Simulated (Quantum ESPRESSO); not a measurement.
Runs of Quantum ESPRESSO 7.5 on KBr. Symmetry: Fm-3m, No. 225, cubic system. Conventional cell: a = 6.600 Å, b = 6.600 Å, c = 6.600 Å, α = 90.00°, β = 90.00°, γ = 90.00°. Around Br (site symmetry m-3m) lie 6 K at 3.30 Å. K (site symmetry m-3m) is surrounded by 6 Br at 3.30 Å. 

```csv
share of exact exchange,gap on the mesh (eV)
0.35,(a)
0.15,5.51
0.25,6.28
0.1,(b)
0.05,4.76
0.5,8.20
```

Alike in all rows: task single point; level PBE0; potentials or basis SG15 PBE 1.2; no spin polarisation; cell as given; k mesh 2 × 2 × 2; cutoff (eV) 952; smearing fixed; the mesh is coarse, so values aren't converged.

Fill in the values left out.

(a) 7.04; (b) 5.13.

Caveats: all runs use coarse meshes; the mesh is coarse for exact exchange, which widens gaps.

A k mesh can miss the band edges, and the runs leave out spin-orbit coupling on Br.

Runs at the PBE level aren't shown here.

Run times: 6 timed runs behind this (PBE0 single point; inputs of 2 atoms) took 13 to 15 s of wall time each (median 13 s), on 2 MPI ranks of Arm Neoverse V2. Launch command of the longest: `OMP_NUM_THREADS=1 mpirun -n 2 pw.x -in pw.in > pw.out`. The hosts were shared with other jobs.
